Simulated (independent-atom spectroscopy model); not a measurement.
**MgCO₃: electron backscattering and penetration**

Material: MgCO₃, density 3.006 g/cm³ (from a cell in the Crystallography Open Database). Simulated by single-scattering Monte Carlo in a thick homogeneous target (6000 tracks per energy, so values carry statistical noise): Dirac partial-wave elastic cross sections of free atoms and continuous slowing down by the Joy-Luo formula, without straggling or secondary electrons. Tracks are followed down to 3 % of the beam energy or 100 eV, whichever is larger.

Input settings:

```yaml
task: "sem"
elements: ["Mg", "C", "O"]
counts: [1, 1, 3]
density: 3.006   # g/cm^3
beam_energy: [2, 3, 50]   # keV
tilt: 60   # deg
```

Beam tilt 60° from the normal.

```csv
beam (keV),backscatter coefficient,mean exit energy / beam energy,depth holding 99 % of tracks (nm),median deposition depth (nm),radius holding 90 % of exits (nm)
2,0.30,0.64,49,13,39
3,0.31,0.66,95,25,75
50,0.30,0.67,13000,3500,10000
```

Run: 0.96 s of CPU time on 1 thread of Intel(R) Xeon(R) Processor @ 2.60GHz (shared host), peak memory 0.87 GiB.
